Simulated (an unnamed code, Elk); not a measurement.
# Spin–orbit splittings in Sr

```yaml
crystal:
  lattice:
    - [-2.42500, 2.42500, 2.42500]
    - [2.42500, -2.42500, 2.42500]
    - [2.42500, 2.42500, -2.42500]
  atoms:
    - { symbol: Sr, position: [0.00000, 0.00000, 0.00000] }
```

The cell is a measured one (Crystallography Open Database entry 9008551); the temperature and pressure of the measurement aren't taken into account, and nothing was relaxed. It was measured hot, at 887 K.

All numbers are computed: DFT, PBE, all-electron APW+lo, Dirac cores, scalar-relativistic bands (Elk 11.2.3 with local patches); DFT, PBE, all-electron APW+lo, Dirac cores, scalar-relativistic bands with second-variational spin-orbit coupling (Elk 11.2.3 with local patches).

Settings: a Γ-centred 8×8×8 k mesh, Fermi–Dirac smearing of 0.0544 eV, R·Kmax = 8 on the mean sphere radius, lmax = 10, no spin polarisation; local orbitals for empty d or f shells were added to the species files; the unnamed code's LAPW agrees with Elk's plain run of this crystal in finding no gap (where the two part, Elk's levels and gaps are left out).

Levels between -8 and 5 eV, each run counted from its own valence-band top where it has a gap, else its Fermi level. Scalar levels are listed once for both spins; with the coupling every spinor state is counted. Levels near the edges of the range can cross them.

(1) At Γ (0.000, 0.000, 0.000) the scalar-relativistic levels are -3.58, 2.34 (×3), 3.62 (×2). What are they with spin–orbit coupling?

(2) At H (0.500, -0.500, 0.500) the scalar-relativistic levels are -0.08 (×2), 3.45 (×3), 4.87 (×3). What are they with spin–orbit coupling?

(3) At P (0.250, 0.250, 0.250) the scalar-relativistic levels are 0.34 (×3), 2.77, 4.17 (×2). What are they with spin–orbit coupling?

Answers

(1) -3.58 (×2), 2.33 (×4), 2.36 (×2), 3.62 (×4).

(2) -0.08 (×4), 3.32 (×2), 3.52 (×4), 4.85 (×4), 4.91 (×2).

(3) 0.29 (×2), 0.36 (×4), 2.77 (×2), 4.17 (×4).

Wall time of the runs: unnamed code, 6.8 s on one thread of AMD EPYC 7R43 (Zen 3). The hosts were shared, so the times are rough. The unnamed code was a development build.
